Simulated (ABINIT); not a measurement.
Here is an ABINIT 10.8.3 (patched build) calculation.

The input run.abi:

```
# Pseudopotentials
pp_dirpath "./"
pseudos "Si.upf, C.upf"

# Structure
acell 5.8233258895 5.8233258895 5.8233258895
rprim
     0.0000000000     0.7071067812     0.7071067812
     0.7071067812     0.0000000000     0.7071067812
     0.7071067812     0.7071067812     0.0000000000
ntypat 2
znucl 14 6
natom 2
typat 1 2
chkprim 0
chksymtnons 0
tolsym 1.0e-6
xred
            0.0            0.0            0.0
            3/4            3/4            3/4

# Plane-wave basis
ecut 1115.666836 eV
ecutsm 0.5

# k points
kptopt 1
ngkpt 8 8 8
nshiftk 1
shiftk 0.0 0.0 0.0

# Exchange and correlation
ixc 11

# Bands and occupations
nband 8
occopt 3
tsmear 0.05 eV

# SCF cycle
nstep 80
tolvrs 1.0e-12

# Output
iomode 3
prteig 0
prtebands 0
prtwf 0
prtden 0

# Relaxation
ionmov 2
optcell 2
ntime 50
tolmxf 2.0e-5
dilatmx 1.08
```

Potentials or basis: unnamed-code NC PBE.

Run with:

```console
$ abinit run.abi > log 2>&1
```

Q: What does it give for the band gap on the k mesh?

A: 1.36 eV, indirect (least direct gap 4.52 eV).

Q: Estimate the space group after relaxing (to 0.05 Å).

A: F-43m (No. 216).

Final structure:
```cif
data_structure
_symmetry_space_group_name_H-M 'P 1'
_symmetry_Int_Tables_number 1
_cell_length_a 3.0978
_cell_length_b 3.0978
_cell_length_c 3.0978
_cell_angle_alpha 60.000
_cell_angle_beta 60.000
_cell_angle_gamma 60.000
_cell_volume 21.02
loop_
_atom_site_label
_atom_site_type_symbol
_atom_site_fract_x
_atom_site_fract_y
_atom_site_fract_z
_atom_site_occupancy
Si1 Si 0.00000 0.00000 0.00000 1
C1 C 0.75000 0.75000 0.75000 1
```

A k mesh can miss the band edges. PBE usually gives volumes a little too large and moduli too small.

Run time: the PBE cell relaxation behind this (2 atoms in its input) took 71 s (wall time) on one thread of Intel Xeon at 2.7 GHz. The host was shared with other jobs, which can slow a run.
